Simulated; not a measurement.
ZrSeS:

```
Zr Se S
1.0
     3.75002    0.00000    0.00000
    -1.87501    3.24762    0.00000
     0.00000    0.00000    6.23482
Zr Se S
1 1 1
Direct
  0.00000 0.00000 0.01251
  0.66667 0.33333 0.75338
  0.33333 0.66667 0.23411
```

The cell comes from a database or a generator and needn't be the stable form of this composition.

* Program: an electronic-structure code
* Task: relaxation of cell and atoms
* Functional: PBEsol
* Potentials or basis: built-in PAW
* Cutoff: 420 eV (not typed: the program's choice for these potentials)
* k mesh: 8 × 8 × 5
* Occupations: fermi-dirac, width 0.05 eV
* Spin: no spin polarisation

At the start: volume 25.31 Å³/atom.

Question: How do energy, volume and symmetry change on relaxing?

Answer: It ends after 7 steps and the volume is 23.57 Å³/atom (-6.9 %); space group P3m1 (No. 156, to 0.05 Å).

Step by step:
| step | energy change (eV) | largest force (eV/Å) | volume (Å³) |
| --- | --- | --- | --- |
| 1 | 0.0000 | 0.1776 | 75.93 |
| 2 | -0.0076 | 0.0295 | 69.66 |
| 3 | -0.0282 | 0.0392 | 72.07 |
| 4 | -0.0294 | 0.0138 | 71.47 |
| 5 | -0.0301 | 0.0140 | 70.40 |
| 6 | -0.0302 | 0.0033 | 70.71 |
| 7 | -0.0297 | 0.0033 | 70.71 |

Final structure:
```xyz
3
Lattice="3.6802 0.0000 0.0000 -1.8401 3.1872 0.0000 0.0000 0.0000 6.0281" Properties=species:S:1:pos:R:3 pbc="T T T"
Zr    0.0000    0.0000    0.0799
Se    1.8401    1.0624    4.4712
S     0.0000    2.1248    1.4770
```

Caveat: the plane-wave basis is chosen anew once the cell has moved, so the energies of steps on either side of that aren't comparable; this functional lacks dispersion, which binds the layers, so the pressure and a relaxed spacing across them are unreliable; the PAW data sets come from PBE, with cores solved anew for the run's functional, which leaves a small shift of forces and pressure.

Run time: the PBEsol cell relaxation behind this (3 atoms in its input) took 90 s of wall time on 2 threads of Intel Xeon at 2.5 GHz (Skylake/Cascade Lake), with a peak memory of 0.46 GiB. Launch command: `dft run input.yaml --threads 2 --pin off --max-ram 5632MiB --backend cpu --events-out ev --progress --plain --runs-dir out`. The host was shared, so the time is rough. The program was a development build.
